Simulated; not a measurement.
A point defect in Si

The calculation used DFT PBE, scalar-relativistic, plane waves, PAW. Run with 420 eV cutoff, 2×2×2 k-mesh, Gaussian smearing of 0.01 eV, collinear spin in charge 0 alone.

Host crystal, relaxed:

```yaml
crystal:
  lattice:
    - [0.00000, 2.73505, 2.73505]
    - [2.73505, 0.00000, 2.73505]
    - [2.73505, 2.73505, 0.00000]
  atoms:
    - { symbol: Si, position: [0.75000, 0.75000, 0.75000] }
    - { symbol: Si, position: [0.50000, 0.50000, 0.50000] }
```

Supercell of 16 atoms, rows in host cell vectors: 0 -2 2; 0 0 2; -2 0 2. Atoms relax at the host's cell from a start displaced at random by 0.06 Å near the defect, so other minima may exist. The cell is small, so energies carry finite-size errors of tenths of an eV. The host's Kohn–Sham gap is 0.61 eV. Atoms are taken from and returned to the elements' standard states. Charged cells are corrected for image charges with the computed static dielectric tensor (mean 13.0) and aligned with the host's potential at far atoms (alignment terms reach 0.59 eV). No band-filling term is added, and the Fermi level counts from the host's valence band top.

Spin-orbit coupling is left out, which matters for the bands and energies of heavy elements. Starting moments were lost in some runs.

The defect is a foreign atom on a Si site at (0.750, 0.750, 0.750) of the host cell.

```tsv
charge	E_f at the valence band top (eV)	over the neutral state (eV)	moment (μB)	largest move (Å)	atoms near the site
+1	0.64	-0.36	0.00	0.17	4 Si at 2.53 Å
0	1.00	0.00	0.00	0.18	4 Si at 2.55 Å
```

Among the charges computed the stable one is +1 at the valence band top, changing to 0 at 0.36 eV. In charge 0 the cell has partly filled bands: a level of the defect may be part filled, the carrier may sit in the host's bands, or levels may cross between the k points, so transitions that involve it are doubtful.

Task: Which element is it? Judge by the nearest distance in charge 0 and covalent radii.
A. Rb
B. Sb
C. Y
D. Be
E. Ta

Result: B. The nearest neighbour is Si at 2.55 Å, and the summed covalent radii with Si are 2.07 Å for Be, 3.31 Å for Rb, 2.50 Å for Sb, 2.81 Å for Ta, 3.01 Å for Y, so Sb fits best. Bonds can miss such sums by a tenth of an ångström or more.

Cost: 3 runs of about 4.3 core-minutes in all, on Intel Xeon Processor @ 2.10GHz (Emerald Rapids) (shared hosts).